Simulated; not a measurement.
# CrWN2 (R3m): notebook

Aim: see how the results for CrWN2 move with the level of theory and the settings. Levels: LDA, LDA+U. Tasks: band structure.

Everything below comes from runs of the program. Logs are shortened: lines on timing, memory, paths and dates and some standing lists are left out, and cuts for length are marked.

## 1. The structure

The structure is trigonal, space group R3m (No. 160). Conventional cell: a = 2.857 Å, b = 2.857 Å, c = 15.989 Å, α = 90.00°, β = 90.00°, γ = 120.00°. W (site symmetry 3m) is surrounded by 6 N at 2.13 to 2.14 Å. Cr (site symmetry 3m) is surrounded by 6 N at 2.11 Å. N (site symmetry 3m) has 3 Cr at 2.11 Å and 3 W at 2.13 Å as nearest neighbours. Around N (site symmetry 3m) lie 3 Cr at 2.11 Å and 3 W at 2.14 Å.

The cell comes from a database or a generator and needn't be the stable form of this composition.

## 2. Band structure, LDA, collinear spin, ferromagnetic start

File input.yaml:

```yaml
crystal:
  lattice:
    - [1.4284568561, 0.8247199504, 5.3295469576]
    - [-1.4284568561, 0.8247199504, 5.3295469576]
    - [0.0, -1.6494399008, 5.3295469576]
  atoms:
    - { symbol: W, position: [0.001612, 0.001612, 0.001612] }
    - { symbol: Cr, position: [0.167906, 0.167906, 0.167906], spin: 3.0 }
    - { symbol: "N", position: [0.752632, 0.752632, 0.752632] }
    - { symbol: "N", position: [0.583049, 0.583049, 0.583049] }
hamiltonian:
  xc: lda
  pseudopotentials: { kind: paw }
magnetization:
  spin_polarized: true
kpoints:
  mp_grid: { grid: [11, 11, 11] }
  band_path:
    path:
      - [[0.0, 0.0, 0.0], [0.5, 0.0, 0.0], [0.5, 0.182630646, -0.182630646]]
      - [[0.817369354, 0.5, 0.182630646], [0.5, 0.5, 0.5], [0.0, 0.0, 0.0], [0.341315323, 0.0, -0.341315323]]
      - [[0.658684677, 0.341315323, 0.0], [0.5, 0.5, 0.0], [0.658684677, 0.658684677, 0.182630646], [0.5, 0.5, 0.5]]
      - [[0.5, 0.0, 0.0], [0.817369354, 0.341315323, 0.341315323]]
    npoints: 14
scf:
  occupations: { method: fermi_dirac, width: 0.05 }
  n_extra_bands: 10
output:
  forces: true
  stress: true
  eigenvalues: true
  fatbands: true
  write_density: true
  write_potential: true
  elf: true
  volumetric_format: npy
```

Potentials or basis: built-in PAW.

Command:

```
$ dft run input.yaml --threads 2 --pin off --max-ram 5632MiB --backend cpu --events-out ev --progress --plain --runs-dir out
```

Output:

```text
Warning: RAYON_NUM_THREADS=2 ignored (pool sized by the plan → 2); use --threads N
basis.fft_grid_basis auto: the FFT boxes are laid along the combinations [[1, -1, 0], [0, 1, 0], [0, -1, 1]] of the cell's own vectors, 2.857, 5.579 and 2.857 Å long. The dense box has 20×40×20 points. Along the cell's own vectors, as sized, it would have 40×40×40, 4.00 times as many. Of the 6 symmetry operations that the crystal satisfies within crystal.symmetry.tolerance (time reversal apart; of a slab, those that keep its plane) the dense box along the cell's own vectors carries 6, and the one as laid loses 4 of those. basis.fft_grid_basis: typed keeps the cell's own vectors: state it where this run's energies or levels are differenced outside the engine with another run's, or held beside a run that keeps those vectors. Those combinations have planes normal to reciprocal vector 3, as the cell's own vectors have. Each planar average written beside output.write_density, output.write_potential has a row for each plane of the box: 20. The volumetric files lie along those combinations, not along the cell's own vectors: a cube or XSF file states them, and fields.json those of NumPy files.
scf.n_extra_bands = 10 over 19 filled bands (N_el = 38.0): the run solves 29 bands
Engine: dft, x86_64-unknown-linux-gnu
Pseudopotentials: kind: paw
Pseudopotential: W, paw, valence charge 14, recommended cutoff 420 eV (normal), W.paw
Pseudopotential: Cr, paw, valence charge 14, recommended cutoff 420 eV (normal), Cr.paw
Pseudopotential: N, paw, valence charge 5, recommended cutoff 420 eV (normal), N.paw
Functional definition: SPW92
  exchange = slater_x
  correlation = pw_c
Crystal: 4 atoms, lattice volume = 37.672 Å³
Basis set: ecut = 420 eV, 749 PW (Γ), FFT grids on a1−a2, a2, −a2+a3
Bands: 29, of which v1, the nominal top of the filled ones, is band 19 counted from 1 (18 counted from 0)
Symmetry: 6 space group operations
Space group: R3m (ITA 160), of the structure as read, at distance tolerance 3.4e-5 Å
Magnetic group: BNS 160.65 (UNI 1295), of the structure as read, at distance tolerance 3.4e-5 Å
k-points: 146 of 1331 (time reversal used)
Non-local potential: W, projectors of the file, l = 0: 3, l = 1: 2, l = 2: 2, l = 3: 1
Non-local potential: Cr, projectors of the file, l = 0: 3, l = 1: 2, l = 2: 3, l = 3: 1
Non-local potential: N, projectors of the file, l = 0: 2, l = 1: 2, l = 2: 1
PAW form: soft (Blöchl's): semilocal exchange-correlation on the pseudo side does not see the compensation charge
PAW frozen core: W, regenerated for the run's functional, and the local potential with it (the file was generated under x = pbe(κ = 0.804, μ = 0.2195149727645171), c = pbe(β = 0.06672455060314922))
PAW frozen core: Cr, regenerated for the run's functional, and the local potential with it (the file was generated under x = pbe(κ = 0.804, μ = 0.2195149727645171), c = pbe(β = 0.06672455060314922))
PAW frozen core: N, regenerated for the run's functional, and the local potential with it (the file was generated under x = pbe(κ = 0.804, μ = 0.2195149727645171), c = pbe(β = 0.06672455060314922))
PAW one-centre angular grid: W, 590 points (default); XC on 64 Gauss nodes
PAW one-centre angular grid: Cr, 590 points (default); XC on 64 Gauss nodes
[... 60 lines left out ...]
NSCF: frozen V_eff on 130 k-points
SCF converged after 15 iterations
Magnetization: 0.0000 μB (19.0000 up, 19.0000 down)
Absolute magnetization: 0.0000 μB (∫|ρ↑−ρ↓|, with the PAW one-centre terms)
Spin contamination: 0.0000 ħ² per cell (⟨S²⟩ above its minimum at these occupations)
Per-site moments (μB) at R_I (Å): [(1.484565541568848e-7, 0.8788893671408858), (9.194201759132158e-6, 0.868367111100716), (-1.7650009278020725e-7, 0.868904213185997), (-2.640219842380678e-8, 0.868367111100716)]
Free energy (F): -14202.630444 eV
Harris-Foulkes:  -14202.630444 eV  (|F-HF|=1.53e-9)
Internal energy: -14202.608688 eV  (E = F + TS)
E sigma→0 (E₀):  -14202.619566 eV
Entropy (-TS):   -0.021756 eV (-5.439 meV/atom)
Fermi energy:    20.240666 eV
--- Per-component energies (eV) ---
  E_band       = -179.969611
  E_kinetic    = 1058.191046
  E_local      = -2101.260990  (includes V_loc(G=0)·N_el)
  E_nonlocal   = 182.650628
  E_hartree    = 830.207386
  E_xc         = -523.500196
  E_vxc        = -569.872330  (∫ρ·V_xc dr)
  E_paw        = -9686.530635  (= ΣΔE_a)
  E_vpaw       = -410.094298  (= ΣTr[D̂ρ^β])
  E_aug_tail   = 0.000415  (compensation charges beyond the density's cutoff)
  E_ewald      = -3963.174708
  E_core_change = 0.808366  (= ΣΔE_core)
  E_smearing   = -0.021756  (= −TS)
  E_closure    = 0.000000  (closes the sum)
  Σ components = -14202.630444   (vs F -14202.630444, Δ=0.00e0)
--- Forces (eV/Å), atoms counted from 1 ---
  atom   1  W      0.00000000     0.00000000     0.06919596
  atom   2  Cr     0.00000000     0.00000000    -0.09652196
  atom   3  N      0.00000000     0.00000000    -0.15700244
  atom   4  N      0.00000000     0.00000000     0.18434079
  max |Σ_I F_I| component: 1.23e-5 eV/Å
--- Stress (GPa, compression-positive) ---
      -19.775220       0.000000       0.000000
        0.000000     -19.775220      -0.000000
        0.000000      -0.000000     -22.323645
  P = ⅓ Tr σ = -20.6247 GPa (-206.247 kbar)
--- Band table (eV; the first three rows and the last of 292) ---
  k-point 0 ↑: bands = ["-55.3199", "-51.4709", "-23.3638", "-23.0100", "-23.0100", "-19.8181", "-19.1157", "-19.1157", "1.6784", "4.4143", "10.1125", "15.0181", "15.0181", "15.0893", "15.0893", "16.2037", "16.9502", "19.3546", "19.3546", "20.1991", "20.1991", "20.7771", "21.4831", "21.4831", "23.2916", "23.2916", "23.5579", "27.6376", "29.5001"]
  k-point 1 ↑: bands = ["-55.3140", "-51.4682", "-23.3592", "-23.0312", "-23.0149", "-19.8042", "-19.1971", "-19.1336", "1.8555", "4.3756", "10.3519", "14.5601", "14.9197", "14.9268", "15.2385", "16.1907", "16.6466", "19.1745", "19.3959", "19.9740", "20.4353", "20.8181", "21.6244", "21.7453", "23.1682", "23.5522", "24.0712", "28.2479", "29.7565"]
  k-point 2 ↑: bands = ["-55.2983", "-51.4608", "-23.3471", "-23.0878", "-23.0279", "-19.7664", "-19.4108", "-19.1813", "2.3446", "4.2755", "10.9520", "13.6282", "14.4253", "14.7491", "15.4611", "15.6399", "16.7131", "18.6121", "19.5400", "19.8128", "20.3441", "21.2746", "22.0910", "22.2665", "23.2038", "24.0585", "25.2805", "29.5089", "30.3124"]
  k-point 145 ↓: bands = ["-55.3140", "-51.4683", "-23.3470", "-23.0313", "-23.0149", "-19.8240", "-19.1969", "-19.1335", "2.5096", "3.3834", "12.0207", "13.4716", "14.0560", "14.4900", "15.9229", "15.9857", "17.7445", "18.7430", "19.1326", "19.6670", "19.6812", "20.3499", "22.4134", "22.7160", "23.1268", "23.3844", "24.4360", "27.6734", "32.7131"]
```

Wall time 58 s (2 threads of Intel Xeon Platinum 8488C (Sapphire Rapids), shared host); peak memory 0.62 GiB.

Results:

* Free energy: -14202.6304 eV
* Pressure: -20.6 GPa
* Largest force: 0.184 eV/Å
* Band gap on the k mesh: none (metal or under the smearing width)
* Net moment: 0.00 μB per cell
* Absolute moment: 0.00 μB per cell

Forces in eV/Å, atoms in the order of the input:
```
W    0.000  0.000  0.069
Cr   0.000  0.000 -0.097
N    0.000  0.000 -0.157
N    0.000  0.000  0.184
```

Stress tensor (GPa, compression positive):
```
-19.78   0.00   0.00
  0.00 -19.78   0.00
  0.00   0.00 -22.32
```

Levels at the corners of the path, in eV from the Fermi level:
Spin up:
```
point  band 17  band 18  band 19  band 20  band 21  band 22
    Γ    -3.29    -0.89    -0.89    -0.04    -0.04     0.54
    L    -2.72    -2.12     0.60     0.79     1.40     2.08
   B1    -2.03    -0.51    -0.24     0.09     1.11     1.40
    B    -2.03    -0.51    -0.24     0.09     1.11     1.40
    Z    -1.68    -1.68    -1.58    -0.75    -0.75    -0.33
    Γ    -3.29    -0.89    -0.89    -0.04    -0.04     0.54
    X    -2.01    -0.49    -0.18     0.00     1.27     1.29
    Q    -2.01    -0.49    -0.18     0.00     1.27     1.29
    F    -3.86    -0.93     0.19     0.60     0.62     2.31
   P1    -3.78    -1.20     0.51     0.63     0.68     2.18
    Z    -1.68    -1.68    -1.58    -0.75    -0.75    -0.33
    L    -2.72    -2.12     0.60     0.79     1.40     2.08
    P    -3.78    -1.20     0.51     0.63     0.68     2.18
```
Spin down:
| point | band 16 | band 17 | band 18 | band 19 | band 20 | band 21 | band 22 | band 23 |
| --- | --- | --- | --- | --- | --- | --- | --- | --- |
| Γ | -4.04 | -3.29 | -0.89 | -0.89 | -0.04 | -0.04 | 0.54 | 1.24 |
| L | -5.05 | -2.72 | -2.12 | 0.60 | 0.79 | 1.40 | 2.08 | 2.81 |
| B1 | -5.69 | -2.03 | -0.51 | -0.24 | 0.09 | 1.11 | 1.40 | 1.94 |
| B | -5.69 | -2.03 | -0.51 | -0.24 | 0.09 | 1.11 | 1.40 | 1.94 |
| Z | -3.97 | -1.68 | -1.68 | -1.58 | -0.75 | -0.75 | -0.33 | 2.34 |
| Γ | -4.04 | -3.29 | -0.89 | -0.89 | -0.04 | -0.04 | 0.54 | 1.24 |
| X | -5.77 | -2.01 | -0.49 | -0.18 | 0.00 | 1.27 | 1.29 | 1.88 |
| Q | -5.77 | -2.01 | -0.49 | -0.18 | 0.00 | 1.27 | 1.29 | 1.88 |
| F | -4.16 | -3.86 | -0.93 | 0.19 | 0.60 | 0.62 | 2.31 | 2.92 |
| P1 | -4.16 | -3.78 | -1.20 | 0.51 | 0.63 | 0.68 | 2.18 | 3.00 |
| Z | -3.97 | -1.68 | -1.68 | -1.58 | -0.75 | -0.75 | -0.33 | 2.34 |
| L | -5.05 | -2.72 | -2.12 | 0.60 | 0.79 | 1.40 | 2.08 | 2.81 |
| P | -4.16 | -3.78 | -1.20 | 0.51 | 0.63 | 0.68 | 2.18 | 3.00 |

Caveat: the starting moments collapsed, and a magnetic state may lie lower; the pressure holds a Pulay correction of +0.7 GPa for the finite cutoff; spin-orbit coupling is left out, which moves the levels of the heavy elements; the PAW data sets come from PBE, with cores solved anew for the run's functional, which leaves a small shift of forces and pressure; the starting moments weren't kept. With open d or f shells a metallic result of LDA can be an artefact of self-interaction; +U or a hybrid may open a gap.

## 3. Band structure, LDA+U, collinear spin, ferromagnetic start

Edit input.yaml of step 2 so:

```diff
@@ -13,2 +13,4 @@
   pseudopotentials: { kind: paw }
+  hubbard:
+    sites: [{ species: Cr, l: d, u_eff: 1.0 }, { species: W, l: d, u_eff: 1.0 }]
 magnetization:
@@ -31,6 +33,2 @@
   eigenvalues: true
-  fatbands: true
-  write_density: true
-  write_potential: true
-  elf: true
-  volumetric_format: npy
+  fatbands: false
```

Potentials or basis: built-in PAW.

Command:

```
$ dft run input.yaml --threads 2 --pin off --max-ram 5632MiB --backend cpu --events-out ev --progress --plain --runs-dir out
```

It took 74 s on 2 threads of Intel Xeon Platinum 8488C (Sapphire Rapids), shared host; peak memory 1.2 GiB.

The run converged. Its results:

```
Free energy            : -14200.4492 eV
Pressure               : -8.8 GPa
Largest force          : 0.541 eV/Å
Band gap on the k mesh : none (metal or under the smearing width)
Net moment             : 2.60 μB per cell
Absolute moment        : 2.67 μB per cell
Site moments           : W +0.05; Cr +2.12; N -0.00, +0.02 μB
```

Forces in eV/Å, atoms in the order of the input:
```
W    0.000  0.000 -0.541
Cr   0.000  0.000  0.004
N    0.000  0.000  0.116
N    0.000  0.000  0.421
```

Stress tensor (GPa, compression positive):
```
 -5.53   0.00   0.00
  0.00  -5.53   0.00
  0.00   0.00 -15.49
```

Levels at the corners of the path, in eV from the Fermi level:
Spin up:
```tsv
point	band 16	band 17	band 18	band 19	band 20	band 21	band 22	band 23	band 24	band 25
Γ	-4.58	-3.25	-2.01	-2.01	-0.25	-0.25	0.07	1.21	1.21	2.99
L	-5.14	-3.20	-2.66	-0.65	-0.21	1.14	1.84	2.74	3.34	3.97
B1	-5.76	-2.29	-1.38	-1.13	-0.86	0.81	1.14	1.71	3.62	4.32
B	-5.76	-2.29	-1.38	-1.13	-0.86	0.81	1.14	1.71	3.62	4.32
Z	-3.92	-2.40	-2.40	-2.03	-1.40	-1.40	-0.67	2.30	2.30	3.06
Γ	-4.58	-3.25	-2.01	-2.01	-0.25	-0.25	0.07	1.21	1.21	2.99
X	-5.86	-2.26	-1.37	-1.06	-0.95	0.97	1.03	1.64	3.66	4.28
Q	-5.86	-2.26	-1.37	-1.06	-0.95	0.97	1.03	1.64	3.66	4.28
F	-4.69	-3.83	-1.51	-0.67	-0.33	-0.07	2.06	2.79	3.01	3.42
P1	-4.24	-4.16	-1.79	-0.68	-0.27	0.28	1.93	2.92	3.01	3.44
Z	-3.92	-2.40	-2.40	-2.03	-1.40	-1.40	-0.67	2.30	2.30	3.06
L	-5.14	-3.20	-2.66	-0.65	-0.21	1.14	1.84	2.74	3.34	3.97
P	-4.24	-4.16	-1.79	-0.68	-0.27	0.28	1.93	2.92	3.01	3.44
```
Spin down:
```
point  band 14  band 15  band 16  band 17  band 18  band 19  band 20  band 21  band 22  band 23
    Γ    -4.78    -4.78    -3.52    -3.17     0.47     0.47     0.96     0.96     1.48     1.49
    L    -5.80    -5.37    -4.65    -2.63    -0.81     2.25     2.46     2.59     2.85     2.98
   B1    -6.75    -5.94    -5.42    -1.93     0.61     0.88     1.55     2.15     2.37     2.96
    B    -6.75    -5.94    -5.42    -1.93     0.61     0.88     1.55     2.15     2.37     2.96
    Z    -5.67    -3.83    -3.83    -1.27    -0.92    -0.92     0.68     0.68     0.76     2.75
    Γ    -4.78    -4.78    -3.52    -3.17     0.47     0.47     0.96     0.96     1.48     1.49
    X    -6.78    -5.81    -5.51    -1.91     0.59     0.94     1.49     2.21     2.35     2.91
    Q    -6.78    -5.81    -5.51    -1.91     0.59     0.94     1.49     2.21     2.35     2.91
    F    -6.31    -5.08    -3.74    -3.69     0.13     1.31     1.97     2.57     3.10     3.24
   P1    -6.20    -5.22    -3.98    -3.38    -0.12     1.61     2.15     2.55     3.06     3.13
    Z    -5.67    -3.83    -3.83    -1.27    -0.92    -0.92     0.68     0.68     0.76     2.75
    L    -5.80    -5.37    -4.65    -2.63    -0.81     2.25     2.46     2.59     2.85     2.98
    P    -6.20    -5.22    -3.98    -3.38    -0.12     1.61     2.15     2.55     3.06     3.13
```

Eigenvalues of the final occupation matrices:
```csv
site,spin,trace,eigenvalues
site 1,1,2.36,0.39 0.39 0.52 0.52 0.53
site 1,2,2.28,0.36 0.36 0.50 0.50 0.56
site 2,1,3.69,0.41 0.41 0.92 0.97 0.97
site 2,2,1.21,0.21 0.21 0.25 0.25 0.30
```

Caveat: the magnetic or orbital state may not be the lowest; the pressure holds a Pulay correction of +0.7 GPa for the finite cutoff; spin-orbit coupling is left out, which moves the levels of the heavy elements; a cell with one magnetic atom can't hold antiferromagnetic order, which such compounds often take; the PAW data sets come from PBE, with cores solved anew for the run's functional, which leaves a small shift of forces and pressure.
